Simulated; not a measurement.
NbN: levels along high-symmetry lines

```
Nb N
1.0
     2.96700    0.00000    0.00000
    -1.48350    2.56950    0.00000
     0.00000    0.00000    5.53800
Nb N
2 2
Cartesian
  0.0000 1.7130 1.3845
  1.4835 0.8565 4.1535
  0.0000 0.0000 0.0000
  0.0000 0.0000 2.7690
```

Atoms are numbered in the order listed.

The cell comes from COD entry 1539168, which wasn't checked; take it as a given geometry.

Theory: DFT, PBEsol, all-electron LAPW, scalar-relativistic.

Settings: a Γ-centred 14×14×7 k mesh, Fermi–Dirac smearing of 0.05 eV, basis error target 0.5 meV/atom, no spin polarisation.

Points in fractions of the reciprocal vectors of this cell: Γ (0, 0, 0), M (0.5, 0, 0), K (0.333, 0.333, 0), A (0, 0, 0.5), L (0.5, 0, 0.5), H (0.333, 0.333, 0.5). The path joins them by straight lines in the order Γ–M–K–Γ–A–L–H–A–L; legs that retrace an earlier one aren't tabulated. Energies are in eV from the Fermi level.

(1) Metal or insulator at this level of theory?

(2) Tabulate bands 35 to 41, counted from the lowest band of the run, along the path.

Answers

(1) No gap opens: metallic or semimetallic.

(2) 
```tsv
k (1/Å)	point	band 35	band 36	band 37	band 38	band 39	band 40	band 41
0.00	Γ	-4.14	-2.95	-2.78	-1.11	-1.11	0.26	0.26
0.17		-4.31	-3.02	-2.79	-1.57	-0.96	0.44	0.71
0.35		-4.71	-3.30	-2.56	-2.10	-0.49	0.87	1.70
0.52		-4.58	-3.44	-3.08	-1.52	0.24	1.30	1.90
0.70		-4.20	-3.53	-3.50	-0.73	1.18	1.59	1.66
0.87		-3.86	-3.76	-3.60	-0.07	1.73	1.77	2.00
1.05		-3.95	-3.64	-3.64	0.38	1.44	1.77	2.78
1.22	M	-4.04	-3.65	-3.56	0.58	1.33	1.78	3.03
1.32		-4.16	-3.74	-3.44	0.53	1.42	1.89	3.03
1.42		-4.43	-3.96	-3.18	0.39	1.67	2.20	2.88
1.53		-4.79	-4.26	-2.80	0.21	2.04	2.59	2.64
1.63		-5.20	-4.57	-2.34	0.01	2.31	2.33	2.46
1.73		-5.63	-4.84	-1.82	-0.21	2.03	2.10	2.67
1.83		-6.07	-5.02	-1.30	-0.48	1.89	2.03	2.40
1.93	K	-6.48	-5.08	-0.84	-0.84	1.90	2.13	2.13
2.13		-5.61	-4.88	-1.70	-0.32	1.29	2.63	2.67
2.33		-4.87	-4.47	-2.53	-0.23	0.75	2.50	3.00
2.53		-4.45	-4.05	-3.06	-0.79	1.00	2.20	2.28
2.74		-4.50	-3.70	-3.06	-1.52	0.83	1.78	1.84
2.94		-4.79	-3.42	-2.52	-2.20	-0.24	1.10	1.96
3.14		-4.33	-3.07	-2.74	-1.69	-0.90	0.51	0.84
3.34	Γ	-4.14	-2.95	-2.78	-1.11	-1.11	0.26	0.26
3.42		-4.17	-3.41	-2.35	-1.05	-1.05	0.29	0.29
3.50		-4.26	-3.96	-1.88	-0.88	-0.88	0.38	0.38
3.58		-4.39	-4.39	-1.43	-0.63	-0.63	0.51	0.51
3.66		-4.53	-4.53	-1.03	-0.32	-0.32	0.47	0.66
3.75		-4.68	-4.68	-0.66	0.02	0.02	0.34	0.77
3.83		-4.81	-4.81	-0.34	0.17	0.35	0.35	0.78
3.91	A	-4.93	-4.93	-0.06	-0.06	0.62	0.62	0.62
4.08		-4.91	-4.91	-0.45	-0.45	0.58	0.58	0.84
4.26		-4.89	-4.89	-1.06	-1.06	0.56	0.56	1.12
4.43		-4.90	-4.90	-1.52	-1.52	0.77	0.77	1.45
4.61		-4.96	-4.96	-1.70	-1.70	1.26	1.26	1.92
4.78		-5.05	-5.05	-1.62	-1.62	1.93	1.93	2.53
4.96		-5.12	-5.12	-1.45	-1.45	2.58	2.58	3.12
5.13	L	-5.15	-5.15	-1.36	-1.36	2.87	2.87	3.38
5.23		-5.14	-5.14	-1.34	-1.34	2.76	2.76	3.47
5.33		-5.12	-5.12	-1.29	-1.29	2.55	2.55	3.51
5.43		-5.09	-5.09	-1.19	-1.19	2.35	2.35	3.49
5.53		-5.07	-5.07	-1.05	-1.05	2.14	2.14	3.46
5.63		-5.04	-5.04	-0.89	-0.89	1.94	1.94	3.45
5.74		-5.01	-5.01	-0.74	-0.74	1.77	1.77	3.43
5.84	H	-5.00	-5.00	-0.67	-0.67	1.70	1.70	3.40
6.04		-5.04	-5.04	-0.96	-0.96	1.89	1.89	3.50
6.24		-5.10	-5.10	-1.51	-1.51	2.00	2.00	3.40
6.44		-5.03	-5.03	-1.87	-1.87	1.86	1.86	2.52
6.64		-4.92	-4.92	-1.80	-1.80	1.34	1.34	1.58
6.84		-4.89	-4.89	-1.27	-1.27	0.68	0.68	1.23
7.05		-4.91	-4.91	-0.55	-0.55	0.57	0.57	0.89
7.25	A	-4.93	-4.93	-0.06	-0.06	0.62	0.62	0.62
```

Time and hardware: the run behind this (4 atoms in its input) took 35 s of wall time on one thread of AMD EPYC 9R45 (Zen 5), with a peak memory of 0.78 GiB. The command was `dft run input.yaml --threads 1 --pin off --max-ram 6144MiB --backend cpu --events-out ev --progress --plain --runs-dir out`. The host was shared, and the program was a development build.
